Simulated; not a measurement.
**LuHg: the effect of target pressure**

The system is LuHg.

```
Hg Lu
1.0
     3.60700    0.00000    0.00000
     0.00000    3.60700    0.00000
     0.00000    0.00000    3.60700
Hg Lu
1 1
Direct
  0.00000 0.00000 0.00000
  0.50000 0.50000 0.50000
```

Alike in all runs:

| Property | Result |
| --- | --- |
| Program | unnamed code |
| Task | relaxation of cell and atoms |
| Functional | PBEsol |
| Potentials or basis | built-in PAW |
| Cutoff | 420 eV (not typed: the program's choice for these potentials) |
| k mesh | 7 × 7 × 7 |
| Occupations | fermi-dirac, width 0.05 eV |
| Spin | no spin polarisation |

Each run relaxes the cell or the atoms first.

```tsv
target pressure	relaxed volume (Å³/atom)
0 GPa	23.10
2 GPa	22.56
5 GPa	21.87
10 GPa	20.92
20 GPa	?
30 GPa	18.49
```

Problem. What does the run with target pressure 20 GPa give?

Solution. Relaxed volume 19.53 Å³/atom.

Worked out: In Murnaghan's law V^(-B') rises as a straight line in P. The other rows fit best with B' = 4.2, V0 = 23.10 Å³/atom and B0 = 82 GPa, which gives 19.51 Å³/atom at 20 GPa, against the run's 19.53.

Caveats: the plane-wave basis is chosen anew once the cell has moved, so the energies of steps on either side of that aren't comparable; the PAW data sets come from PBE, with cores solved anew for the run's functional, which leaves a small shift of forces and pressure; the volume moved by over 15 % (some runs).

Time and hardware: 6 timed runs behind this (PBEsol cell relaxation; inputs of 2 atoms) needed 5.3 to 7.9 s of wall time each (median 7.4 s), on 2 threads of Arm Neoverse V1. Launch command: `dft run input.yaml --threads 2 --pin off --max-ram 5632MiB --backend cpu --events-out ev --progress --plain --runs-dir out`. The hosts were shared, and the program was a development build.
